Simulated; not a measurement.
Level of theory: DFT PBE, scalar-relativistic, plane waves, PAW. All cells share a 420 eV cutoff and Γ-centred k meshes spaced at most about 0.3 Å⁻¹ (about 0.25 or finer for metals, 2π included). No spin polarisation.

All energies are static (0 K, no zero-point motion).

Two forms of Bi₄Se₃ were relaxed alike.

A.

```xyz
7
Lattice="-3.6727 3.6727 3.6727 3.6727 -3.6727 3.6727 3.6727 3.6727 -3.6727" Properties=species:S:1:pos:R:3 pbc="T T T"
Bi    1.8363    1.8363    1.8363
Bi    1.8363    1.8363   -1.8363
Bi    1.8363   -1.8363    1.8363
Bi   -1.8363    1.8363    1.8363
Se    3.6727    0.0000    0.0000
Se    0.0000    3.6727    0.0000
Se    0.0000    0.0000    3.6727
```

B.

```xyz
7
Lattice="5.4802 0.0000 0.0000 -2.7401 4.7460 0.0000 0.0000 0.0000 9.6703" Properties=species:S:1:pos:R:3 pbc="T T T"
Bi    0.0000    3.1640    6.4530
Bi    2.7401    1.5820    6.4530
Bi    2.7401    1.5820    3.2173
Bi    0.0000    3.1640    3.2173
Se    2.7401    0.0000    0.0000
Se   -1.3700    2.3730    0.0000
Se    1.3700    2.3730    0.0000
```

Question: Which would you expect to be lower, and how large is the difference?

Answer: A is lower, by 189 meV/atom. A has space group Im-3m (No. 229), 28.3 Å³/atom and no gap on its mesh; B has space group P6/mmm (No. 191), 35.9 Å³/atom and no gap. Counting Se atoms around Bi (those within 1.25 times the shortest such distance or 1.15 times the sum of covalent radii; the shortest distance is added where it is long for a bond), A has Bi 6 from 3.2 Å and B has Bi 3 from 3.6 Å. The denser one is the lower, and pressure would at first widen the difference. Both come from invented guesses. The lowest form computed isn't among them: it has space group R-3m (No. 166), 31.9 Å³/atom, is reached from a cell as deposited in COD and lies 0.30 eV/atom below the best shown.

Spin–orbit coupling, which can matter for Bi, is left out. Cells relaxed within their symmetry can be saddle points. Some candidate types were left out of the draw beforehand, so a known form may be missing.

The preference for A follows from which atoms touch. In B, bismuth and selenium are largely segregated: flat Bi honeycombs stack directly on one another, Se forms its own kagome sheets, and the Bi–Se contacts at 3.6 Å are too long for real bonds. This forfeits most of the polar Bi–Se bonding. A, a CsCl-like arrangement with ordered vacancies on the Se sublattice, mixes the elements, but its contacts from 3.2 Å are still stretched, and their angles depart well from the right angles that suit bonding through Bi p orbitals.

That probably explains much of the remaining 0.30 eV/atom to the R-3m form. The known rhombohedral structure of this compound alternates Bi₂Se₃-type slabs with Bi bilayers, so that Bi–Se bonds and the Bi–Bi bonds expected of a Bi-rich composition each find a suitable environment. Density alone therefore doesn't set the order: A is more compact than the R-3m form yet higher in energy. Compression should at first narrow that gap, but the data don't show whether the order would ever reverse.
